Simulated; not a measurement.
SnS:

```
Sn S
1.0
     2.07400   -5.74000    0.00000
     2.07400    5.74000    0.00000
     0.00000    0.00000    4.17700
Sn S
2 2
Direct
  0.12000 0.88000 0.75000
  0.88000 0.12000 0.25000
  0.34900 0.65100 0.75000
  0.65100 0.34900 0.25000
```

Measurements of this composition are mostly on another form, of space group No. 62.

Base run:

* Program: an electronic-structure code
* Functional: r2SCAN50
* Potentials or basis: built-in PAW
* Cutoff: 500 eV (not typed: the program's choice for these potentials)
* k mesh: 4 × 4 × 4
* Occupations: fermi-dirac, width 0.05 eV
* Spin: no spin polarisation

Its results: band gap on the k mesh 3.07 eV, indirect (least direct gap 3.61 eV); pressure -4.2 GPa; largest force 1.041 eV/Å.

Problem. The run is repeated on the same cell with these changes: functional from r2SCAN50 to HSEsol; cutoff from 500 eV (not typed: the program's choice for these potentials) to 420 eV (not typed: the program's choice for these potentials). What comes out?

Solution. Band gap on the k mesh 1.21 eV, indirect (least direct gap 1.76 eV); pressure -4.9 GPa; largest force 0.751 eV/Å.

Caveats: the k mesh misses the band edges, so the gap on the mesh is wider than the one along the path; spin-orbit coupling is left out, which moves the levels of the heavy elements; the cell was measured hot, at 905 K; the PAW data sets come from PBE, with cores solved anew for the run's functional, which leaves a small shift of forces and pressure; the thresholds are loose for stress; forces of over 1 eV/Å show positions far from the minimum, so gaps and moduli don't describe the material at rest (some runs).

Wall time of the runs with 4 atoms in the input: HSEsol band structure, 16 min; r2SCAN50 band structure, 26 min. They ran on 2 threads of Intel Xeon at 2.5 GHz (Skylake/Cascade Lake). Launch command: `dft run input.yaml --threads 2 --pin off --max-ram 5632MiB --backend cpu --events-out ev --progress --plain --runs-dir out`. This isn't a like-for-like benchmark. The hosts were shared, so the times are rough. The program was a development build.
